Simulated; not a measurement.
**LDA, PBE, PBEsol and r²SCAN on SnSb**

```yaml
crystal:
  lattice:
    - [0.00000, 3.06500, 3.06500]
    - [3.06500, 0.00000, 3.06500]
    - [3.06500, 3.06500, 0.00000]
  atoms:
    - { symbol: Sn, position: [0.00000, 0.00000, 0.00000] }
    - { symbol: Sb, position: [0.50000, 0.50000, 0.50000] }
```

Atom numbers follow the list: Sn1, Sb2.

Conventional cell: a = 6.130 Å, b = 6.130 Å, c = 6.130 Å, α = 90.00°, β = 90.00°, γ = 90.00°. Around Sn (atom 1) lie 6 Sb at 3.06 Å. Sb (atom 2) is surrounded by 6 Sn at 3.06 Å.

The cell is COD entry 9008724, as deposited and not checked against the literature; nothing was relaxed.

No spin–orbit coupling, which matters for the heavy atoms here.

One fixed cell is solved with several functionals by full-potential LAPW, scalar-relativistically. A positive pressure means that the functional wants a larger cell.

Numerical set-up: a Γ-centred 9×9×9 k mesh, Fermi–Dirac smearing of 0.03 eV, basis error target 1 meV/atom, no spin polarisation.

(1) One of the runs gave P (GPa) = 0.16, lowest level at Γ above −25 eV, from the valence-band top or, without a gap, the Fermi level (eV) = -22.19. Which setting was it?
A. PBE
B. LDA
C. PBEsol
D. r²SCAN

Answers

(1) D. The full set:
| setting | P (GPa) | lowest level at Γ above −25 eV, from the valence-band top or, without a gap, the Fermi level (eV) |
| --- | --- | --- |
| PBE | 1.64 | -21.42 |
| LDA | -2.45 | -21.26 |
| PBEsol | -1.14 | -21.32 |
| r²SCAN | 0.16 | -22.19 |

Run times: 4 timed runs behind this (inputs of 2 atoms) took 14 to 20 s of wall time each, on one thread of Arm Neoverse V2 (where recorded). Launch command: `dft run input.yaml --threads 1 --pin off --max-ram 2048MiB --backend cpu --events-out ev --progress --plain --runs-dir out`. Some hosts were shared, so the times are rough. The program was a development build.
